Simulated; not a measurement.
## BaTe: the effect of functional

BaTe:

```
Ba Te
1.0
     0.00000    3.38711    3.38711
     3.38711    0.00000    3.38711
     3.38711    3.38711    0.00000
Ba Te
1 1
Direct
  0.00000 0.00000 0.00000
  0.50000 0.50000 0.50000
```

The cell isn't the ideal one: volume scaled by 0.98.

Alike in all runs:

- Program: an electronic-structure code
- Task: single point
- Potentials or basis: all-electron LAPW, scalar-relativistic
- Basis error allowed: 0.001 eV/atom
- k mesh: 7 × 7 × 7
- Occupations: fermi-dirac, width 0.05 eV
- Spin: no spin polarisation

| functional | cutoff | gap on the mesh (eV) | pressure (GPa) |
| --- | --- | --- | --- |
| LDA | 138 eV (chosen from the basis error) | 1.32 | 1.6 |
| PBEsol | 139 eV (chosen from the basis error) | ? | ? |
| r2SCAN | 138 eV (chosen from the basis error) | 1.78 | 5.1 |

Task: What does the run with functional PBEsol give?

Result: gap on the mesh 1.34 eV; pressure 2.8 GPa.

Caveats: spin-orbit coupling is left out, which moves the levels of the heavy elements; an odd mesh through Γ misses points on the zone boundary, where band edges often lie.

Wall times with 2 atoms in the input: PBEsol single point, 3.9 s; LDA single point, 4 s; r2SCAN single point, 5.9 s. They ran on one thread of Intel Xeon 6975P-C (Granite Rapids). This isn't a like-for-like benchmark. The hosts were shared, and the program was a development build.
